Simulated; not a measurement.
## Property card for ZrS3

Theory: DFT r2SCAN, scalar-relativistic, plane waves, PAW.

Cutoff 500 eV; k points 6×8×4 on the computed 8-atom cell (Γ-centred); Gaussian smearing, width 0.02 eV; no spin polarisation.

The structure is relaxed at this level of theory with its symmetry kept. Whether it is the stable form of this composition wasn't checked.

```cif
data_structure
_symmetry_space_group_name_H-M 'P2_1/m'
_symmetry_Int_Tables_number 11
_cell_length_a 5.1851
_cell_length_b 3.6497
_cell_length_c 9.2471
_cell_angle_alpha 90.000
_cell_angle_beta 97.436
_cell_angle_gamma 90.000
_cell_volume 173.52
loop_
_atom_site_label
_atom_site_type_symbol
_atom_site_symmetry_multiplicity
_atom_site_Wyckoff_symbol
_atom_site_fract_x
_atom_site_fract_y
_atom_site_fract_z
_atom_site_occupancy
Zr1 Zr 2 e 0.28476 0.75000 0.65078 1
S1 S 2 e 0.87430 0.75000 0.17768 1
S2 S 2 e 0.23777 0.25000 0.44723 1
S3 S 2 e 0.52418 0.25000 0.82169 1
```

Task: Formation energy from the elements' standard states (uncorrected)?

Result: -1.422 eV/atom.

Task: Generalised Kohn–Sham band gap?

Result: 1.49 eV, indirect from (0.221, 0.000, -0.044) to B.

Task: Löwdin character of the top 1 eV of the valence band?

Result: S 3p 80 %, Zr 4d 17 %.

Task: Löwdin character of the lowest 1 eV of the conduction band?

Result: Zr 4d 54 %, S 3p 38 %, unprojected 5 %.

Task: Electron masses at the edge by Cartesian direction of the standard setting (m_e; degenerate bands sorted by energy; no spin-orbit coupling)?

Result: x: 1.1; y: 0.38; z: 2.9.

Task: Hole masses at the edge by Cartesian direction of the standard setting (m_e; degenerate bands sorted by energy; no spin-orbit coupling)?

Result: x: 1.4; y: 0.32; z: 3.7.

Task: Bader charges (e)?

Result: Zr (2 in the cell) 2.12, S (2 in the cell) -0.49, S (2 in the cell) -1.13, S (2 in the cell) -0.50.

Each cell of ZrS3 holds layers, and where no dispersion correction was added their binding is poorly described.

Run times: 8 of the runs behind this (inputs of 2 to 32 atoms) took 20 s to 2.6 min of wall time each (median 2.3 min), on 2 to 10 threads of Arm Neoverse V2 or Intel Xeon Platinum 8259CL (Skylake/Cascade Lake), where recorded. Of these: r2SCAN fixed-volume relaxation (3 runs), 2.2 to 2.4 min each on 2 threads; r2SCAN cell relaxation, 2.5 min on 2 threads; r2SCAN single point, 2.6 min on 2 threads. This isn't a like-for-like benchmark. Some hosts were shared with other jobs. The program was a development build.
